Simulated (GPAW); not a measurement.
Here is a GPAW 26.7.0 calculation.

File run.py:

```python
from ase.eos import EquationOfState
from ase.io import Trajectory, read
from ase.units import GPa
from gpaw import GPAW, PW

atoms = read('AlN.xyz')

traj = Trajectory('eos.traj', 'w')
volumes, energies = [], []
for x in [0.94, 0.96, 0.98, 1.0, 1.02, 1.04, 1.06]:
    a = atoms.copy()
    a.set_cell(atoms.cell * x**(1 / 3), scale_atoms=True)
    calc = GPAW(mode=PW(800),
                xc='mBEEF',
                kpts={'size': (10, 10, 10), 'gamma': True},
                occupations={'name': 'fermi-dirac', 'width': 0.05},
                nbands=11,
                convergence={'density': 1e-05, 'energy': 1e-05},
                maxiter=150,
                txt=f'eos-{x:.2f}.txt')
    a.calc = calc
    energies.append(a.get_potential_energy(force_consistent=True))
    volumes.append(a.get_volume())
    p = -a.get_stress()[:3].mean() / GPa
    calc.write(f'eos-{x:.2f}.gpw')
    traj.write(a)
    print(f'{x:.2f} {volumes[-1]:10.4f} A^3 {energies[-1]:14.6f} eV {p:9.3f} GPa', flush=True)

v0, e0, B = EquationOfState(volumes, energies, eos='birchmurnaghan').fit()
print(f'V0 = {v0:.4f} A^3, E0 = {e0:.6f} eV, B0 = {B / GPa:.2f} GPa')
```

AlN.xyz

```xyz
2
Lattice="0.0000000000 2.1839935596 2.1839935596 2.1839935596 0.0000000000 2.1839935596 2.1839935596 2.1839935596 0.0000000000" Properties=species:S:1:pos:R:3 pbc="T T T"
Al     0.0000000000      0.0000000000      0.0000000000
N      1.0919967798      1.0919967798      1.0919967798
```

Potentials or basis: GPAW PAW data sets (gpaw-data 1.2.1), pw.

Command:

```console
$ OMP_NUM_THREADS=1 python run.py
```

Task: Estimate the bulk modulus.

Result: 216 GPa (rough).

Task: Predict the equilibrium volume.

Result: 10.45 Å³/atom (rough: see the caveat).

Energy against volume, from the lowest point:
```tsv
volume (Å³/atom)	energy (meV/atom)
9.792	30.90
10.001	14.45
10.209	3.66
10.417	0.00
10.626	2.03
10.834	9.07
11.042	20.63
```

Caveat: the PAW data sets were made with another functional, which shifts forces and pressure a little.

Cost: the mBEEF equation of state behind this (2 atoms in its input) took 5 min (wall time) on one thread of Arm Neoverse V1. The host was shared with other jobs, which can slow a run.
